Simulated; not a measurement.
# CaCl2: straining the crystal, biaxial strain in the a-b plane

The task here is to estimate one member of a computed series from the others.

Computed with an electronic-structure code (DFT LDA, scalar-relativistic, plane waves, PAW, unless a step's input says otherwise).

**Starting point**

The structure is orthorhombic, space group Pnnm (No. 58). Conventional cell: a = 6.240 Å, b = 6.430 Å, c = 4.200 Å, α = 90.00°, β = 90.00°, γ = 90.00°. Ca (site symmetry 2/m) has 6 Cl at 2.70 to 2.77 Å as nearest neighbours. Cl (site symmetry m) is surrounded by 3 Ca at 2.70 to 2.77 Å.

Coordinates:

```
Ca Cl
1.0
     6.24000    0.00000    0.00000
     0.00000    6.43000    0.00000
     0.00000    0.00000    4.20000
Ca Cl
2 4
Direct
  0.00000 0.00000 0.00000
  0.50000 0.50000 0.50000
  0.27500 0.32500 0.00000
  0.72500 0.67500 0.00000
  0.77500 0.17500 0.50000
  0.22500 0.82500 0.50000
```

The structure comes from the Crystallography Open Database.

The first run:

(A quick probe on a coarse mesh, which set the mesh and smearing, is not shown.)

The input, input.yaml:

```yaml
crystal:
  lattice:
    - [6.24, 0.0, 0.0]
    - [0.0, 6.43, 0.0]
    - [0.0, 0.0, 4.2]
  atoms:
    - { symbol: Ca, position: [0.0, 0.0, 0.0] }
    - { symbol: Ca, position: [0.5, 0.5, 0.5] }
    - { symbol: Cl, position: [0.275, 0.325, 0.0] }
    - { symbol: Cl, position: [0.725, 0.675, 0.0] }
    - { symbol: Cl, position: [0.775, 0.175, 0.5] }
    - { symbol: Cl, position: [0.225, 0.825, 0.5] }
basis:
  ecutwfc: 420
kpoints:
  mp_grid: { grid: [4, 4, 6] }
hamiltonian:
  xc: lda
scf:
  occupations: { method: gaussian, width: 0.02 }
output:
  forces: true
  stress: true
  eigenvalues: true
relax:
  adjacent_minimum: "off"
  f_tol: 0.005
  max_steps: 80
  cell: { stress_tol: 0.05 }
```

Run with:

```bash
> dft run input.yaml --threads 1 --pin off --max-ram 2560MiB --backend cpu --events-out ev --progress --plain --runs-dir out
```

Among the steps run: Relaxing cell and atoms; Relaxation repeated from the new cell; The unstrained reference; Seeking the band edges; At -1.0 %; The gap over the whole zone at -1.0 %; Strain +1.0 %; Seeking the band edges at +1.0 %; Strain -2.0 %; The gap over the whole zone at -2.0 %; At +2.0 %; Seeking the band edges at +2.0 %; The cell strained by -3.0 %; The gap over the whole zone at -3.0 %; At +3.0 %; The gap over the whole zone at +3.0 %.

One table of the session follows, with a row left open; its other results are not shown here.

Lengths are those of the vectors of the cell that was run; stresses in GPa:

```
strain (%)  ΔE (meV/atom)  a (Å)  b (Å)  c (Å)
      -3.0            8.2  5.843  6.118  4.153
      -2.0            3.6  5.903  6.181  4.115
      -1.0              ?      ?      ?      ?
      +0.0            0.0  6.023  6.307  4.047
      +1.0            0.8  6.084  6.370  4.018
      +2.0            3.1  6.144  6.433  3.994
      +3.0            6.7  6.204  6.496  3.972
```

**Question.** Estimate the row for strain (%) = -1.0.

Worked estimate for «ΔE (meV/atom)». A straight line through the neighbours (-2.0, 3.6) and (0.0, 0.0) gives 3.6 + (0.0 − 3.6) × (-1.0 + 2.0) / (0.0 + 2.0) = 1.8; a parabola fitted to 4 rows on both sides gives 0.9.

As computed: ΔE (meV/atom): 0.9; a (Å): 5.963; b (Å): 6.244; c (Å): 4.080. In «ΔE (meV/atom)» the line misses by +0.9 and the parabola by 0.0.

ΔE is over the unstrained cell. Stress in GPa, positive in compression, on the Cartesian axes of the input.

Cost: 17 timed runs behind this (inputs of 6 atoms) took 8.3 s to 1.7 min of wall time each (median 42 s), on one thread of Arm Neoverse V1. Of these: LDA single point (2 runs), 8.3 to 10 s each; LDA cell relaxation (8 runs), 22 s to 1.7 min each. Each time covers all that its run computed. The hosts were shared with other jobs. The program was a development build.
